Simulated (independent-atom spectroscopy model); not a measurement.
**Photoelectron survey of YBi₂IO₄**

Material: YBi₂IO₄, density 7.985 g/cm³ (from a cell in the Crystallography Open Database). Peak areas are calculated for a homogeneous solid (computed cross sections, dipole angular factors, TPP-2M paths, tabulated binding energies of the elements, no chemical shifts). The TPP-2M gap parameter is set to 0, which shortens the paths if the solid is an insulator. Listed are full shells bound by more than 14 eV, with kinetic energy above 150 eV and area above 1 % of the strongest (a doublet is listed only if both partners pass the cuts on binding and kinetic energy, and then whole if its stronger partner passes 1 %); Auger lines and the 2s levels of N, O and F are left out, and shallow levels are bands in real solids.

Conditions: photon energy 1486.7 eV, 60° between source and analyser.

```tsv
binding energy (eV)	assignment	relative intensity
23.1	Y 4p3/2	2.4
23.8	Bi 5d5/2	14.0
24.4	Y 4p1/2	1.3
26.9	Bi 5d3/2	9.8
43.8	Y 4s	1.3
48.9	I 4d5/2	9.5
50.6	I 4d3/2	6.6
92.6	Bi 5p3/2	11.0
119.0	Bi 5p1/2	4.2
123.0	I 4p	12.8
155.8	Y 3d5/2	12.8
157.0	Bi 4f7/2	100.0
157.7	Y 3d3/2	8.8
159.3	Bi 5s	4.3
162.3	Bi 4f5/2	78.3
186.0	I 4s	3.6
298.8	Y 3p3/2	16.4
310.6	Y 3p1/2	8.4
392.0	Y 3s	6.7
440.1	Bi 4d5/2	82.5
464.0	Bi 4d3/2	54.5
532.0	O 1s	34.9
619.3	I 3d5/2	51.9
630.8	I 3d3/2	35.5
678.8	Bi 4p3/2	33.5
805.2	Bi 4p1/2	9.5
875.0	I 3p3/2	22.7
931.0	I 3p1/2	10.1
939.0	Bi 4s	8.0
1072.0	I 3s	6.1
```

**Question.** How do the shares of the listed intensity compare with the atomic fractions?

**Answer.** Bi: 61.9 % of the intensity, 25.0 % of the atoms; I: 24.0 % of the intensity, 12.5 % of the atoms; Y: 8.8 % of the intensity, 12.5 % of the atoms; O: 5.3 % of the intensity, 50.0 % of the atoms. Subshell cross sections and mean free paths differ from peak to peak.
